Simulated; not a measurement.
MgS (Niningerite): the effect of functional

MgS (Niningerite):

```
CELL_PARAMETERS angstrom
0.00000 2.54854 2.54854
2.54854 0.00000 2.54854
2.54854 2.54854 0.00000
ATOMIC_POSITIONS crystal
S 0.50000 0.50000 0.50000
Mg 0.00000 0.00000 0.00000
```

The cell isn't the ideal one: volume scaled by 0.94.

Alike in all runs:

| Item | Value |
| --- | --- |
| Program | unnamed code |
| Task | single point |
| Potentials or basis | all-electron LAPW, scalar-relativistic |
| Basis error allowed | 0.001 eV/atom |
| k mesh | 9 × 9 × 9 |
| Occupations | fermi-dirac, width 0.05 eV |
| Spin | no spin polarisation |

| functional | cutoff | gap on the mesh (eV) | pressure (GPa) |
| --- | --- | --- | --- |
| LDA | 193 eV (chosen from the basis error) | ? | ? |
| PBEsol | 192 eV (chosen from the basis error) | 2.96 | 4.3 |
| r2SCAN | 192 eV (chosen from the basis error) | 3.73 | 5.5 |

What does the run with functional LDA give?

gap on the mesh 2.82 eV; pressure 1.7 GPa.

Caveats: an odd mesh through Γ misses points on the zone boundary, where band edges often lie.

Wall times with 2 atoms in the input: PBEsol single point, 1.2 s; r2SCAN single point, 1.7 s; LDA single point, 1.9 s. They ran on one thread of AMD EPYC 9B45 (Zen 5). This isn't a like-for-like benchmark. The hosts were shared, and the program was a development build.
